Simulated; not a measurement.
ZrNbN2: the effect of functional

Crystal: ZrNbN2.

```
Nb Zr N
1.0
     1.61160    0.93046    5.17270
    -1.61160    0.93046    5.17270
     0.00000   -1.86092    5.17270
Nb Zr N
1 1 2
Direct
  0.00000 0.00000 0.00000
  0.50000 0.50000 0.50000
  0.25078 0.25078 0.25078
  0.74922 0.74922 0.74922
```

The cell comes from a database or a generator and needn't be the stable form of this composition.

Alike in all runs:

| Item | Value |
| --- | --- |
| Program | unnamed code |
| Task | band structure |
| Potentials or basis | all-electron LAPW, scalar-relativistic |
| Basis error allowed | 0.002 eV/atom |
| k mesh | 10 × 10 × 10 |
| Occupations | fermi-dirac, width 0.05 eV |
| Spin | no spin polarisation |

```csv
functional,cutoff,pressure (GPa),largest force (eV/Å)
PBEsol,275 eV (chosen from the basis error),-12.5,0.09
LDA,274 eV (chosen from the basis error),?,?
r2SCAN,275 eV (chosen from the basis error),-6.7,0.05
```

Problem. What does the run with functional LDA give?

Solution. Pressure -17.5 GPa; largest force 0.10 eV/Å.

Wall time of the runs with 4 atoms in the input: LDA band structure, 21 s; PBEsol band structure, 22 s; r2SCAN band structure, 25 s. They ran on 2 threads of Intel Xeon 6975P-C (Granite Rapids). The times give a sense of scale, and aren't a controlled comparison. The hosts were shared, so the times are rough. The program was a development build.
